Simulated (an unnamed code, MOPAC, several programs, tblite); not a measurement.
Energy against volume for a 5-atom cell of RbCdF3 (Pm-3m) from a materials database, at fixed shape and fractional coordinates, computed by several methods (PBE and r2SCAN, where shown, with plane waves in the unnamed code); the cell shown is that of r2SCAN. The symmetry is Pm-3m (No. 221, cubic); a = 4.415 Å in the conventional setting, 17.21 Å³ an atom. Rb has 12 F at 3.12 Å; Cd has 6 F at 2.21 Å; F has 2 Cd at 2.21 Å and 4 Rb at 3.12 Å. No spin polarisation and no zero-point or thermal motion. Energies count from each curve's lowest point; fits are third-order Birch-Murnaghan.

Space group Pm-3m (No. 221). a = 4.415 Å, b = 4.415 Å, c = 4.415 Å, α = 90.00°, β = 90.00°, γ = 90.00°
```
atom  site  symmetry       x       y       z
  Rb    1a      m-3m  0.0000  0.0000  0.0000
  Cd    1b      m-3m  0.5000  0.5000  0.5000
   F    3c    4/mm.m  0.0000  0.5000  0.5000
```

Q: r2SCAN, on the shape of its own relaxed cell, gives
```tsv
V (Å³/atom)	E (meV/atom)
16.174	14.61
16.691	3.49
17.207	0.00
17.723	2.89
18.239	11.14
```
What equilibrium volume and bulk modulus follow?

A: V₀ = 17.22 Å³ an atom and B₀ = 66 GPa.

light PBE (260 eV, its own mesh), on the shape of the cell shown:
```tsv
V (Å³/atom)	E (meV/atom)
15.830	134.15
16.519	20.65
17.207	0.00
17.895	17.33
18.583	65.82
19.272	186.10
```
The points scatter about a smooth fit, as a low cutoff and a light mesh can make them, so no fit is quoted.

PBE, on the shape of its own relaxed cell:

| V (Å³/atom) | E (meV/atom) |
| --- | --- |
| 17.050 | 12.73 |
| 17.595 | 3.09 |
| 18.139 | 0.00 |
| 18.683 | 2.49 |
| 19.227 | 9.64 |

V₀ = 18.15 Å³ an atom and B₀ = 54 GPa.

GFN2-xTB (tblite), on the shape of the cell shown, as a cluster of 40 atoms at the zone centre:

| V (Å³/atom) | E (meV/atom) |
| --- | --- |
| 15.142 | 274.27 |
| 16.174 | 190.28 |
| 17.207 | 116.79 |
| 18.239 | 53.68 |
| 19.272 | 0.00 |

The lowest point is an end point, so the minimum isn't bracketed.

PM7 (MOPAC), on the shape of the cell shown, as a cluster of 40 atoms at the zone centre:
```csv
V (Å³/atom),E (meV/atom)
15.142,402.96
16.174,199.41
17.207,70.82
18.239,9.85
19.272,0.00
```
The lowest point is an end point, so the minimum isn't bracketed.

Wall time of the runs, where recorded: PBE single point in the unnamed code (11 runs, 5 atoms), 0.71 to 2.8 s each on 2 threads; r2SCAN single point in the unnamed code (5 runs, 5 atoms), 6.2 to 8 s each on 2 threads. They ran on Arm Neoverse N1. The hosts were shared, so the times are rough. The unnamed code was a development build.
